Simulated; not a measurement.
## Computed properties of Li₃Hg

```
Li Hg
1.0
     0.00000    3.28050    3.28050
     3.28050    0.00000    3.28050
     3.28050    3.28050    0.00000
Li Hg
3 1
Direct
  0.25000 0.25000 0.25000
  0.75000 0.75000 0.75000
  0.50000 0.50000 0.50000
  0.00000 0.00000 0.00000
```

Atom numbers follow the list: Li1, Li2, Li3, Hg4.

The cell comes from COD entry 1539517, which wasn't checked; take it as a given geometry. It is an old determination, and later ones may differ.

No spin–orbit coupling, which matters for the heavy atoms here.

Levels of theory: DFT, LDA, all-electron LAPW, scalar-relativistic; DFT, LDA, PAW with the program's default frozen-core files, scalar-relativistic.

For LAPW: a Γ-centred 10×10×10 k mesh, Fermi–Dirac smearing of 0.08 eV, basis error target 0.5 meV/atom, no spin polarisation. PAW takes a cutoff of 420 eV at this cell (files made with PBE, cores remade for this functional). The runs share mesh, smearing and spin set-up. Values come from LAPW unless marked.

```
Pressure at this cell                                                                                                  : -2.92 GPa
Band gap                                                                                                               : none: with an odd electron count and no spin polarisation the bands can't all be full, a metal in this set-up (in compounds, spin order or a distortion in a larger cell can open a gap)
Density of states at the Fermi level (0.2 eV bin)                                                                      : 1.82 states/eV per cell
Löwdin charges (with 0.71 e of the cell spilling out of the atomic basis, so their sizes and signs hang on that basis) : Li1 0.04, Li3 0.14, Hg4 0.49 e
Bader charges (from the PAW run)                                                                                       : Li1 +0.81, Li3 +0.80, Hg4 -2.42 e
Volume per atom                                                                                                        : 17.65 Å³
```

Run times: of two timed runs behind this (inputs of 4 atoms), the shorter took 13 s of wall time and the longer 19 s, on one thread of Intel Xeon 6975P-C (Granite Rapids). Launch command: `dft run input.yaml --threads 1 --pin off --max-ram 4096MiB --backend cpu --events-out ev --progress --plain --runs-dir out`. The hosts were shared, and the program was a development build.
